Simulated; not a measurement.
# GeS: normal modes, part 3 of 3

The task, for GeS: relax the cell and compute the harmonic modes.

DFT PBEsol, scalar-relativistic, plane waves, PAW.

## 4. Zero of the scan

Contents of input.yaml:

```yaml
crystal:
  lattice:
    - [1.9058970361, -5.2756172933, 0.0]
    - [1.9058970361, 5.2756172933, 0.0]
    - [0.0, 0.0, 3.7954983479]
  atoms:
    - { symbol: Ge, position: [0.8694386642, 0.1305613358, 0.25] }
    - { symbol: Ge, position: [0.1305613358, 0.8694386642, 0.75] }
    - { symbol: S, position: [0.6440812969, 0.3559187031, 0.25] }
    - { symbol: S, position: [0.3559187031, 0.6440812969, 0.75] }
basis:
  ecutwfc: 420
kpoints:
  mp_grid: { grid: [10, 10, 10] }
hamiltonian:
  xc: pbesol
scf:
  occupations: { method: gaussian, width: 0.03 }
output:
  forces: true
  stress: true
  eigenvalues: true
  write_density: true
  write_potential: true
  elf: true
  volumetric_format: npy
```

Run with:

```
$ dft run input.yaml --threads 2 --pin off --max-ram 5120MiB --backend cpu --events-out ev --progress --plain --runs-dir out
```

The program printed:

```text
Warning: RAYON_NUM_THREADS=2 ignored (pool sized by the plan → 2); use --threads N
Engine: dft, x86_64-unknown-linux-gnu
Pseudopotentials: kind: paw
Pseudopotential: Ge, paw, valence charge 14, recommended cutoff 420 eV (normal), Ge.paw
Pseudopotential: S, paw, valence charge 6, recommended cutoff 420 eV (normal), S.paw
Functional definition: PBEsol
  exchange = pbesol_x
  correlation = pbesol_c
Crystal: 4 atoms, lattice volume = 76.326 Å³
Basis set: ecut = 420 eV, 1491 PW (Γ), exchange–correlation on 80×80×54 points (8 copies of the dense FFT grid, shifted against one another)
Bands: 24, of which v1, the nominal top of the filled ones, is band 20 counted from 1 (19 counted from 0)
Symmetry: 8 space group operations
Space group: Cmcm (ITA 63), of the structure as read, at distance tolerance 4.2e-5 Å
k-points: 186 of 1000
Non-local potential: Ge, projectors of the file, l = 0: 2, l = 1: 2, l = 2: 3, l = 3: 1
Non-local potential: S, projectors of the file, l = 0: 2, l = 1: 2, l = 2: 2
PAW form: soft (Blöchl's): semilocal exchange-correlation on the pseudo side does not see the compensation charge
PAW frozen core: Ge, regenerated for the run's functional, and the local potential with it (the file was generated under x = pbe(κ = 0.804, μ = 0.2195149727645171), c = pbe(β = 0.06672455060314922))
PAW frozen core: S, regenerated for the run's functional, and the local potential with it (the file was generated under x = pbe(κ = 0.804, μ = 0.2195149727645171), c = pbe(β = 0.06672455060314922))
PAW one-centre angular grid: Ge, 590 points (default); XC on 64 Gauss nodes
PAW one-centre angular grid: S, 110 points (default); XC on 64 Gauss nodes
Initial density: superposition of atomic densities (neutral atoms: chi_scale 0, normalization atom), corrected by the library's trained network
Initial wavefunctions: pseudopotential atomic-orbital guess
Functional: x = pbesol(κ = 0.804, μ = 0.12345679012345678), c = pbesol(β = 0.046)
SCF iter   1: F=—  HF=-10277.888850 eV  |F-HF|=—  |Δ(HF+E_count)|=         —  Δρ=4.31e-3  dr2=2.06e-2  ethr=1.77e-3  ⟨swp⟩=5.9  Hψ=20041  notcnv=0
preconditioner: auto → Resta (q_TF=auto, 2.450 Å⁻¹)  ε∞=3.2  [insulator: Δε(μ)=0.149 eV  Ē_g=18.233 eV  σ=0.030 eV  W_gap=1.00  n_scr=26 (ndim 8)  ℏωp=26.9 eV  f_vac=0.000  D(μ)=0.00/eV (n_scr^D=0)  ε∞_Penn≈3.2]
SCF iter   2: F=—  HF=-10277.882277 eV  |F-HF|=—  |Δ(HF+E_count)|=   6.57e-3  Δρ=1.76e-3  dr2=2.71e-3  ethr=5.16e-5  ⟨swp⟩=2.3  Hψ=7809  notcnv=0
SCF iter   3: F=—  HF=-10277.881901 eV  |F-HF|=—  |Δ(HF+E_count)|=   3.77e-4  Δρ=5.23e-4  dr2=1.88e-4  ethr=6.76e-6  ⟨swp⟩=3.0  Hψ=8407  notcnv=0
SCF iter   4: F=—  HF=-10277.881919 eV  |F-HF|=—  |Δ(HF+E_count)|=   1.82e-5  Δρ=2.18e-4  dr2=3.43e-5  ethr=4.71e-7  ⟨swp⟩=2.1  Hψ=7992  notcnv=0
SCF iter   5: F=—  HF=-10277.881895 eV  |F-HF|=—  |Δ(HF+E_count)|=   2.39e-5  Δρ=4.89e-5  dr2=1.63e-6  ethr=8.58e-8  ⟨swp⟩=2.0  Hψ=8184  notcnv=0
SCF iter   6: F=—  HF=-10277.881896 eV  |F-HF|=—  |Δ(HF+E_count)|=   8.68e-7  Δρ=1.33e-5  dr2=1.06e-7  ethr=4.09e-9  ⟨swp⟩=2.9  Hψ=8007  notcnv=0
SCF iter   7: F=-10277.881896 eV  HF=-10277.881896 eV  |F-HF|=4.07e-10  |Δ(HF+E_count)|=   6.34e-8  Δρ=2.86e-6  dr2=3.98e-9  ethr=2.50e-10  ⟨swp⟩=7.0  Hψ=24984  notcnv=0
SCF 1 converged in 7 iterations: F = -10277.881896 eV  dr2 = 3.98e-9
SCF converged after 7 iterations
Free energy (F): -10277.881896 eV
Harris-Foulkes:  -10277.881896 eV  (|F-HF|=4.07e-10)
Internal energy: -10277.881896 eV  (E = F + TS)
E sigma→0 (E₀):  -10277.881896 eV
Fermi energy:    8.789249 eV
--- Per-component energies (eV) ---
  E_band       = -267.275547
  E_kinetic    = 432.582772
  E_local      = -4953.484726  (includes V_loc(G=0)·N_el)
  E_nonlocal   = 888.640205
  E_hartree    = 2142.895724
  E_xc         = -342.250670
  E_vxc        = -303.913350  (∫ρ·V_xc dr)
  E_paw        = -5115.999509  (= ΣΔE_a)
  E_vpaw       = -616.889001  (= ΣTr[D̂ρ^β])
  E_aug_tail   = 0.000657  (compensation charges beyond the density's cutoff)
  E_ewald      = -3332.226119
  E_core_change = 1.959771  (= ΣΔE_core)
  E_smearing   = -0.000000  (= −TS)
  E_closure    = -0.000000  (closes the sum)
  Σ components = -10277.881896   (vs F -10277.881896, Δ=0.00e0)
--- Forces (eV/Å), atoms counted from 1 ---
  atom   1  Ge     0.00000000     0.00000511     0.00000000
  atom   2  Ge     0.00000000    -0.00000511     0.00000000
  atom   3  S      0.00000000    -0.00005848     0.00000000
  atom   4  S      0.00000000     0.00005848     0.00000000
  max |Σ_I F_I| component: 0.00e0 eV/Å
--- Stress (GPa, compression-positive) ---
       -0.005876       0.000000       0.000000
        0.000000      -0.014717       0.000000
        0.000000       0.000000       0.001866
  P = ⅓ Tr σ = -0.0062 GPa (-0.062 kbar)
--- Band table (eV; the first three rows and the last of 186) ---
  k-point 0: bands = ["-16.0338", "-16.0311", "-16.0292", "-16.0271", "-15.9969", "-15.9922", "-15.9821", "-15.9805", "-15.9767", "-15.9643", "-6.4075", "-3.7501", "1.5301", "2.3831", "3.6059", "4.3554", "4.7345", "5.8838", "6.6662", "7.9742", "12.0053", "13.1304", "13.2677", "13.7868"]
  k-point 1: bands = ["-16.0330", "-16.0305", "-16.0297", "-16.0277", "-15.9967", "-15.9913", "-15.9821", "-15.9803", "-15.9767", "-15.9652", "-6.3292", "-3.7422", "1.2215", "2.4678", "3.3147", "4.5900", "4.8211", "5.9571", "6.8278", "7.8662", "12.1963", "12.6063", "13.0506", "13.5407"]
  k-point 2: bands = ["-16.0310", "-16.0309", "-16.0293", "-16.0292", "-15.9957", "-15.9890", "-15.9823", "-15.9797", "-15.9767", "-15.9675", "-6.0982", "-3.7525", "0.6178", "2.6092", "2.7298", "5.0124", "5.0753", "6.1610", "7.2145", "7.5758", "11.5619", "11.9375", "12.1276", "12.8287"]
  k-point 185: bands = ["-16.0329", "-16.0329", "-16.0258", "-16.0258", "-15.9927", "-15.9927", "-15.9782", "-15.9782", "-15.9730", "-15.9730", "-4.5503", "-4.5503", "-0.5222", "-0.5222", "6.2403", "6.2403", "6.4987", "6.4987", "7.6491", "7.6491", "10.6267", "10.6267", "10.6388", "10.6388"]
```

It took 12 s on 2 threads of Intel Xeon Platinum 8259CL at 2.50GHz (Skylake/Cascade Lake), shared host; peak memory 0.59 GiB.

The maps below are laid out on this run's own conventional cell (a, b, c = 3.812, 10.551, 3.795 Å).

Density in a lattice plane of the grid's cell (edges 10.55 and 3.80 Å, at 0.000 of the third edge), which holds Ge and S.

Ten even steps from ' ' (0.04 e/Å³) to '@' (46.83 e/Å³):
```
                                          ..    
                                        ::@@..  
                                          ..    
                                                
      ..                                        
    ..@@::                                      
      ..                                        
                                                
```
Columns run along the first of these edges and rows up along the second, over one cell in 24 and 8 even steps from the bottom left corner. Atoms in the plane (fractional): Ge at (0.13, 0.25), Ge at (0.87, 0.75), S at (0.36, 0.25), S at (0.64, 0.75).

ELF in the same plane.

Ten even steps from ' ' (0.03) to '@' (0.86):
```
--  ......    ..----..  ..%%@@####@@##--::..==**
++                      ::@@@@    @@%%==    ::**
--  ......    ..----..  ..%%@@####@@##--::..==**
..==++==--::--##@@@@%%--  --%%@@@@##--::--==++==
--**==..::--##@@####@@%%..  ..----..    ......  
++**::    ==%%@@    @@@@::                      
--**==..::--##@@####@@%%..  ..----..    ......  
..==++==--::--##@@@@%%--  --%%@@@@##--::--==++==
```
Columns run along the first of these edges and rows up along the second, over one cell in 24 and 8 even steps from the bottom left corner. Atoms in the plane (fractional): Ge at (0.13, 0.25), Ge at (0.87, 0.75), S at (0.36, 0.25), S at (0.64, 0.75).

Both are smooth fields of the valence electrons: close to the nuclei they are not physical.

The highest ELF values outside the cores: 0.88 in the shell around S, 0.8 Å from S; 0.65 beside Ge, off the lines to its neighbours, 1.2 Å from Ge.

The reference gives a free energy of -10277.8819 eV, pressure -0.01 GPa, largest force 0.000 eV/Å and gap on the mesh 0.19 eV.

## 5. A further run, with the input changed

Contents of input.yaml:

```yaml
crystal:
  lattice:
    - [1.33412793, -3.69293211, 0.0]
    - [1.33412793, 3.69293211, 0.0]
    - [0.0, 0.0, 2.65684884]
  atoms:
    - { symbol: Ge, position: [0.8694386642, 0.1305613358, 0.25] }
    - { symbol: Ge, position: [0.1305613358, 0.8694386642, 0.75] }
    - { symbol: S, position: [0.6440812969, 0.3559187031, 0.25] }
    - { symbol: S, position: [0.3559187031, 0.6440812969, 0.75] }
basis:
  ecutwfc: 420
kpoints:
  mp_grid: { grid: [10, 10, 10] }
hamiltonian:
  xc: pbesol
scf:
  occupations: { method: gaussian, width: 0.03 }
  max_iter: 100
output:
  forces: true
  eigenvalues: true
  stress: true
```

Run with:

```
$ dft run input.yaml --threads 2 --pin off --max-ram 5120MiB --backend cpu --events-out ev --progress --plain --runs-dir out
```

The program printed, cut to the lines that bear on the results:

```text
Warning: RAYON_NUM_THREADS=2 ignored (pool sized by the plan → 2); use --threads N
[...]
Pseudopotentials: kind: paw
Pseudopotential: Ge, paw, valence charge 14, recommended cutoff 420 eV (normal), Ge.paw
Pseudopotential: S, paw, valence charge 6, recommended cutoff 420 eV (normal), S.paw
Functional definition: PBEsol
[...]
Crystal: 4 atoms, lattice volume = 26.180 Å³
[...]
  atom   1  Ge    -0.00000000   -23.67231656    -0.00000000
  atom   2  Ge     0.00000000    23.67231656     0.00000000
  atom   3  S      0.00000000    24.37192777    -0.00000000
  atom   4  S     -0.00000000   -24.37192777     0.00000000
[...]
--- Stress (GPa, compression-positive) ---
      680.154932      -0.000000      -0.000000
       -0.000000     807.790199       0.000000
       -0.000000       0.000000     692.016304
  P = ⅓ Tr σ = 726.6538 GPa (7266.538 kbar)
--- Band table (eV; the first three rows and the last of 186) ---
[... band rows left out ...]
[...]
```

Wall time 4.5 s (2 threads of Intel Xeon Platinum 8259CL at 2.50GHz (Skylake/Cascade Lake), shared host); peak memory 0.43 GiB.

## 6. Can this result be trusted?

The program finished normally. It gives a pressure of 727 GPa and a largest force of 24.4 eV/Å, far from the sound run.

The structure was scaled down until the atoms press into each other. The shortest distance in the input is 1.66 Å, between atoms 1 (Ge) and 3 (S).

The cure: restore the intended size.

| run | ending | energy change | pressure (GPa) | gap (eV) | force (eV/Å) | cycles | time |
| --- | --- | --- | --- | --- | --- | --- | --- |
| step 4 | converged | 0 | 0.0 | 0.19 | 0.00 | 7 | 12 s |
| altered | converged | +10.90 eV/atom | 726.7 | 0.00 | 24.37 | 7 | 4.5 s |

Changing the structure moves the energy by +10.90 eV/atom, and the pressure goes from 0.0 to 726.7 GPa, the gap on the mesh closes (it was 0.19 eV) and the largest force goes from 0.00 to 24.37 eV/Å.

## 7. Zone-centre phonons by finite displacements

input.yaml: that of step 4 with these lines changed.

```diff
@@ -19,8 +19,8 @@
 output:
-  forces: true
-  stress: true
   eigenvalues: true
-  write_density: true
-  write_potential: true
-  elf: true
-  volumetric_format: npy
+phonons:
+  method: fd
+  supercell: [1, 1, 1]
+  amplitude: 0.02
+  eigenvectors: true
+  dielectric: false
```

Run with:

```
$ dft run input.yaml --threads 2 --pin off --max-ram 5120MiB --backend cpu --events-out ev --progress --plain --runs-dir out
```

The program printed, cut to the lines that bear on the results:

```text
Warning: RAYON_NUM_THREADS=2 ignored (pool sized by the plan → 2); use --threads N
[...]
Pseudopotentials: kind: paw
Pseudopotential: Ge, paw, valence charge 14, recommended cutoff 420 eV (normal), Ge.paw
Pseudopotential: S, paw, valence charge 6, recommended cutoff 420 eV (normal), S.paw
Functional definition: PBEsol
[...]
Crystal: 4 atoms, lattice volume = 76.326 Å³
Basis set: ecut = 420 eV, 1491 PW (Γ), exchange–correlation on 80×80×54 points (8 copies of the dense FFT grid, shifted against one another)
[...]
WARN: the harmonic batch is taken at displacements of 0.01 Å and a dr2 threshold of 1.0e-9 eV from here on, in place of the typed 0.02 Å and 1.0e-9 eV, a step that its levels, its solves or its constants may not bear out (scf.occupations.method, Limitations)
[...]
  symmetry images taken by strict's conditions (phonons.symmetry_images: auto; settled by no image being taken that strict refuses)
  ASR residual: 1.161e-4 → 0.000e0 eV/Å²; symmetrization residual: 3.871e-5 eV/Å²
  largest component of a force at the reference: 5.5e-5 eV/Å
  ASR residual per site (eV/Å²): 3.68e-5 3.68e-5 1.16e-4 1.16e-4
  Γ frequencies (cm⁻¹): -128.99 -113.41 -30.86 0.00 0.00 0.00 33.93 102.30 186.17 187.92 262.16 282.86
  density of states and harmonic sums: on the 17×17×16 q-mesh, interpolated from the force constants of a 1×1×1 supercell (no non-analytic term)
  largest difference from the sums on the solved wave vectors: F 4.24e-1 eV, S 6.03e-4 and C_V 1.85e-4 eV/K
[...]
```

Wall time 5.7 min (2 threads of Intel Xeon Platinum 8259CL at 2.50GHz (Skylake/Cascade Lake), shared host); peak memory 0.75 GiB.

The modes, lowest first (cm⁻¹, without the LO–TO term): 1: 129i, 2: 113i, 3: 31i, 4: 0, 5: 0, 6: 0, 7: 34, 8: 102, 9: 186, 10: 188, 11: 262, 12: 283. Three modes near zero are the rigid translations.

## 8. What came out

This closing draws on all 3 parts. Changes of volume or cell count from the first structure of part 1.

```
                                                               quantity                                                                       value
                                            relaxed cell (conventional)  a = 3.812 Å, b = 10.551 Å, c = 3.795 Å, α = 90.00°, β = 90.00°, γ = 90.00°
                                                   space group (0.01 Å)                                                               Cmcm (No. 63)
                                                                 volume                                                               19.08 Å³/atom
formation energy (elements from runs with the same settings, not shown)                                                               -0.28 eV/atom
                                                                  modes                                                    12 from 129i to 283 cm⁻¹
                 step 5, run with an altered structure (against step 4)                                 converged, 7 SCF cycles; not a sound result
```

In words: The relaxed volume is 7.6 % smaller than at the start. 3 modes are unstable at this geometry, the strongest at 129i cm⁻¹.
